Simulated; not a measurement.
The system is PtAu.

```
Au Pt
1.0
     1.40965    0.81386    4.75341
    -1.40965    0.81386    4.75341
     0.00000   -1.62772    4.75341
Au Pt
1 1
Cartesian
  0.0000 0.0000 0.0000
  0.0000 0.0000 7.1301
```

The cell comes from a database or a generator and needn't be the stable form of this composition.

Base run:

* Program: an electronic-structure code
* Functional: PBEsol
* Potentials or basis: all-electron LAPW, scalar-relativistic
* Cutoff: 261 eV (chosen from the basis error)
* Basis error allowed: 0.001 eV/atom
* k mesh: 11 × 11 × 11
* Occupations: fermi-dirac, width 0.05 eV
* Spin: no spin polarisation

Its results: pressure -5.5 GPa.

**Question.** The run is repeated on the same cell with these changes: functional from PBEsol to PBE. What comes out?

**Answer.** Pressure 4.1 GPa.

PBE binds less tightly than PBEsol, so the same cell stands under more pressure.

Time and hardware: two timed runs behind this (inputs of 2 atoms) needed 3 min of wall time each, on one thread of Intel Xeon at 2.5 GHz (Skylake/Cascade Lake). The hosts were shared, and the program was a development build.
